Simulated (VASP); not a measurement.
Write the native input for VASP 6.6.1 that does the following.

| Property | Result |
| --- | --- |
| Task | single point |
| Functional | PBEsol |
| Potentials or basis | VASP PAW PBE potentials, release 64 (Li_sv, Hf_pv, N) |
| Cutoff | 520 eV |
| k mesh | 3 × 3 × 3 |
| Occupations | fermi-dirac, width 0.086 eV |
| Spin | no spin polarisation |
| Dipole correction | no |
| Further INCAR settings | LREAL = Auto; ALGO = Fast; EDIFF = 1e-06; NBANDS = 68 |

The structure of Li2HfN2 lies in POSCAR:

```
Li2HfN2
1.0
    6.4876598173      0.0000000001      0.0000000000
   -3.2438299087      5.6184782129      0.0000000000
    0.0000000000      0.0000000000      5.4215634876
Li Hf N
8 4 8
Direct
    0.3337537965      0.1632169718      0.3767806104
    0.1599666408      0.3241569925      0.6069778593
    0.3337158422      0.6743167556      0.3919159122
    0.1728455204      0.8348023828      0.6276796367
    0.8578242839      0.1836178696      0.3507954863
    0.6640607931      0.3402741681      0.6065161844
    0.8489944876      0.6967771079      0.3820392410
    0.6478771557      0.8317090185      0.6554181295
   -0.0020666136     -0.0015646586      0.0003434434
   -0.0023227207      0.5001957636     -0.0013510863
    0.5018687291     -0.0003000813      0.0000759928
    0.4972888469      0.5027945100     -0.0028318399
    0.3364559827      0.1638655460      0.8166887670
    0.1715747743      0.3339826068      0.2286987882
    0.3395709842      0.6712947629      0.7804112245
    0.1824976478      0.8237246501      0.2055213413
    0.8325257248      0.1411435570      0.7921886389
    0.6766691493      0.3147610319      0.2273465953
    0.8396559771      0.6749667537      0.7599715487
    0.6782834929      0.8377065500      0.2380608478
```

The cell comes from a database or a generator and needn't be the stable form of this composition.

These files were run (other wordings do the same):

INCAR

```
SYSTEM = Li2HfN2
ALGO = Fast
EDIFF = 1E-6
ENCUT = 520
GGA = PS
ISIF = 2
ISMEAR = -1
LASPH = .True.
LCHARG = .False.
LREAL = Auto
LWAVE = .False.
NBANDS = 68
NELM = 100
PREC = Accurate
SIGMA = 0.086
```

KPOINTS

```
k-points
0
Gamma
  3 3 3
  0 0 0
```

Potentials or basis: VASP PAW PBE potentials, release 64 (Li_sv, Hf_pv, N).

Run with:

```console
$ cat potpaw_PBE.64/Li_sv/POTCAR potpaw_PBE.64/Hf_pv/POTCAR potpaw_PBE.64/N/POTCAR > POTCAR
$ mpirun -np 1 vasp_std > vasp.out
```

It gave:

* Largest force: 2.277 eV/Å
* Band gap on the k mesh: 1.81 eV

Caveat: the PAW data sets were made with another functional, which shifts forces and pressure a little; spin-orbit coupling is left out, which moves the levels of the heavy elements; an odd mesh through Γ misses points on the zone boundary, where band edges often lie.

Wall time 6.3 min on 1 thread of Intel(R) Xeon(R) Platinum 8488C (Sapphire Rapids), with other jobs on the host, peak memory 0.37 GiB.
